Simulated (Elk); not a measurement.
An Elk run on Ga with settings drawn from a wide range, so not all are converged; totals and levels move with the basis, and no second program has checked them. Method: Elk 11.2.3 with local patches, DFT, PBE, all-electron APW+lo, Dirac cores, scalar-relativistic bands. Elk's input is in atomic units.

Command: `OMP_NUM_THREADS=1 elk` The run took 110 s on 1 thread of Arm Neoverse V1, with other jobs on the host, peak memory 0.08 GiB.

```
tasks
  0
  110
  115
  10

xctype
  20

rgkmax
  7.5

gmaxvr
  10

lmaxapw
  9

lmaxo
  8

lmaxi
  4

nrmtscf
  1.5

nempty
  4

epspot
  1e-07

epsengy
  1e-05

maxscl
  60

swidth
  0.004

stype
  3

lradstp
  4

mixtype
  1

hmaxvr
  4

tforce
  .false.

sppath
  './'

avec
  2.68140428445 -7.80670596629 0.00000000000
  2.68140428445 7.80670596629 0.00000000000
  -0.22771092968 0.00000000000 6.45617286453

atoms
  1
  'Ga.in'
  2
  0.869000000000 0.131000000000 0.250000000000   0.000 0.000 0.000
  0.131000000000 0.869000000000 0.750000000000   0.000 0.000 0.000

ngridk
  10 10 8

wplot
  120 100 1
  -0.55 0.3
```

Muffin-tin radii in the species files: Ga 2.34 bohr.

The geometry is COD entry 9011089, unchecked; take it as a test cell. The listed cell was then made from it by scaling, straining or moving an atom.

What does the run give?

It converged; total energy -3888.2413 Ha, charge error 0.0020 e; sphere charges Ga1 29.44, Ga2 29.44 e; gap none; Ga1 core levels 1s 10222.7, 2s 1257.5, 2p1/2 1112.6, 2p3/2 1084.9, 3s 143.7, 3p1/2 96.9, 3p3/2 93.3 eV below the Fermi level; 22 SCF iterations.
